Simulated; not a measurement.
# Cd2SeS under changes of volume

One of the cells (28.023 Å³/atom); the others are scaled copies at fixed shape and fractional positions:

```
Cd Se S
1.0
     4.29765    0.00000    0.00000
    -2.14883    3.72188    0.00000
     0.00000    0.00000    7.00787
Cd Se S
2 1 1
Direct
  0.33333 0.66667 0.00964
  0.00000 0.00000 0.49023
  0.33333 0.66667 0.62575
  0.00000 0.00000 0.12238
```

The cell comes from a database or a generator and needn't be the stable form of this composition.

| Item | Value |
| --- | --- |
| Program | unnamed code |
| Functional | r2SCAN |
| Potentials or basis | built-in PAW |
| Cutoff | 500 eV (not typed: the program's choice for these potentials) |
| k mesh | 7 × 7 × 4 |
| Occupations | fermi-dirac, width 0.05 eV |
| Spin | no spin polarisation |

```tsv
volume (Å³/atom)	energy over the lowest point (meV/atom)	pressure (GPa)	gap on the mesh (eV)	largest force (eV/Å)
26.342	3.59	1.7	1.30	0.062
26.902	0.00	0.4	1.25	0.043
27.463	0.59	-0.7	1.20	0.033
28.023	4.94	-1.7	1.15	0.025
28.584	?	?	?	?
29.144	23.28	-3.4	1.05	0.020
29.705	36.60	-4.2	1.01	0.033
```

Task: What does the run at 28.584 Å³/atom give?

Result: Energy over the lowest point 12.62 meV/atom; pressure -2.6 GPa; gap on the mesh 1.10 eV; largest force 0.019 eV/Å.

Worked out: A Birch-Murnaghan fit of order 3 (a polynomial in V^(-2/3)) to the other rows has its minimum at 27.10 Å³/atom with B0 = V·E''(V) = 56 GPa and B' = 4.6 at fixed shape and positions, which overstates the stiffness. It gives 12.63 meV/atom at 28.584 Å³/atom, against the run's 12.62, and -dE/dV = -2.6 GPa, against -2.6. A straight line through the other rows of the gap, of slope -2.44 eV per unit of ln V (its deformation potential), gives 1.10 eV, against the run's 1.10.

Energies are extrapolated to zero smearing.

Caveats: odd divisions of the mesh miss points on the zone boundary, where band edges often lie, so the gap on the mesh can be too wide; the PAW data sets come from PBE, with cores solved anew for the run's functional, which leaves a small shift of forces and pressure.

Spin-orbit coupling on Cd, Se is left out.

Cost: 7 timed runs behind this (r2SCAN single point; inputs of 4 atoms) took 15 to 20 s of wall time each (median 16 s), on 2 threads of Arm Neoverse V1. Launch command: `dft run input.yaml --threads 2 --pin off --max-ram 5632MiB --backend cpu --events-out ev --progress --plain --runs-dir out`. The hosts were shared with other jobs. The program was a development build.
